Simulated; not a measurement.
CrIr3: energy against volume and a worked fit

Space group Pm-3m (No. 221). a = 3.814 Å, b = 3.814 Å, c = 3.814 Å, α = 90.00°, β = 90.00°, γ = 90.00°
| atom | site | symmetry | x | y | z |
| --- | --- | --- | --- | --- | --- |
| Ir | 3c | 4/mm.m | 0.5000 | 0.0000 | 0.5000 |
| Cr | 1a | m-3m | 0.0000 | 0.0000 | 0.0000 |

The cell comes from a database or a generator and needn't be the stable form of this composition.

The cell was scaled at fixed shape and fractions and run with an electronic-structure code, all-electron LAPW, scalar-relativistic; PBEsol, k mesh 7 × 7 × 7 on the cell of 4 atoms, fermi-dirac occupations of 0.05 eV, collinear spin, ferromagnetic start, no spin-orbit coupling. Energies are those that the program minimises, any entropy of the smearing included. For a metal such a mesh isn't converged to the digits shown. The magnetic state is the one that the start led to, which needn't be the lowest.

| V (Å³/atom) | energy over the lowest row (meV/atom) |
| --- | --- |
| 13.0394 | 14.52 |
| 13.3168 | ? |
| 13.5942 | 0.00 |
| 13.8717 | 11.12 |
| 14.1491 | 32.57 |
| 14.4265 | 63.09 |
| 14.7040 | 101.57 |

**Question.** Fit the third-order Birch-Murnaghan form, give V0, B0 and B′, and predict the energy left open.

**Answer.** With y = (V0/V)^(2/3), E = E0 + (9 V0 B0/16) [(y - 1)³ B′ + (y - 1)² (6 - 4y)]. Least squares through the rows shown give V0 = 13.4674 Å³/atom, E0 = -1.28 meV, B0 = 348.2 GPa (1 eV/Å³ = 160.218 GPa) and B′ = 5.22, with a largest miss of 0.01 meV. At V = 13.3168 the form with these constants gives 0.59 meV; the run gave 0.61 meV an atom.

Timing: the PBEsol equation of state behind this (4 atoms in its input) took 2 min on 4 threads of Intel Xeon 6975P-C (Granite Rapids). The host was shared, and the program was a development build.
